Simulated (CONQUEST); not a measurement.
Li3Bi:

```
CELL_PARAMETERS angstrom
4.73125 0.00000 0.00000
0.00000 4.73125 0.00000
0.00000 0.00000 6.69099
ATOMIC_POSITIONS crystal
Bi 0.00000 0.00000 0.00000
Bi 0.50000 0.50000 0.50000
Li 0.00000 0.50000 0.75000
Li 0.50000 0.00000 0.25000
Li 0.00000 0.00000 0.50000
Li 0.50000 0.50000 0.00000
Li 0.00000 0.50000 0.25000
Li 0.50000 0.00000 0.75000
```

The cell comes from a database or a generator and needn't be the stable form of this composition.

```yaml
Program: CONQUEST 1.3
Task: single point
Functional: PBEsol
Potentials_or_basis: PseudoDojo NC PBEsol, DZP, grid cutoff 120 Ha
k_mesh: 6 × 6 × 4
Occupations: fermi-dirac, width 0.05 eV
Spin: no spin polarisation
```

On this cell: pressure 0.0 GPa; largest force zero by symmetry; band gap on the k mesh 0.38 eV.

The same run follows on a disturbed copy (atoms moved at random, drawn with an rms of 0.05 Å):

```
CELL_PARAMETERS angstrom
4.73125 0.00000 0.00000
0.00000 4.73125 0.00000
0.00000 0.00000 6.69099
ATOMIC_POSITIONS crystal
Bi 0.01260 0.00533 0.00084
Bi 0.51260 0.50533 0.50084
Li 0.49719 0.00086 0.24846
Li 0.99719 0.50086 0.74846
Li 0.49677 0.50201 0.00282
Li 0.99677 0.00201 0.50282
Li 0.49788 0.00010 0.74963
Li 0.99788 0.50010 0.24963
```

Question: What does the disturbed cell give?

Answer: The energy moves by +2.4 meV/atom; pressure 0.1 GPa; largest force 0.239 eV/Å; band gap on the k mesh 0.38 eV.

Forces on the atoms (eV/Å):
```
Bi  -0.224 -0.073 -0.038
Bi  -0.224 -0.073 -0.038
Li   0.120  0.034  0.055
Li   0.120  0.034  0.055
Li   0.004 -0.009 -0.029
Li   0.004 -0.009 -0.029
Li   0.117  0.045  0.019
Li   0.117  0.045  0.019
```

The forces don't sum to zero, so they hold noise of the program's grid.

Caveats: the box holds several primitive cells, so bands are folded and the points are those of the box's own zone; spin-orbit coupling is left out, which as a rule narrows the gap of such compounds by several tenths of an eV; the basis of atomic orbitals isn't converged, which shifts pressures, moduli and gaps.

A k mesh can miss the band edges.

Of two timed runs behind this (PBEsol single point), the shorter needed 74 s of wall time and the longer 78 s, on one thread of Intel Xeon 6975P-C (Granite Rapids). Launch command: `OMP_NUM_THREADS=1 Conquest`. The hosts were shared with other jobs, which can slow a run.
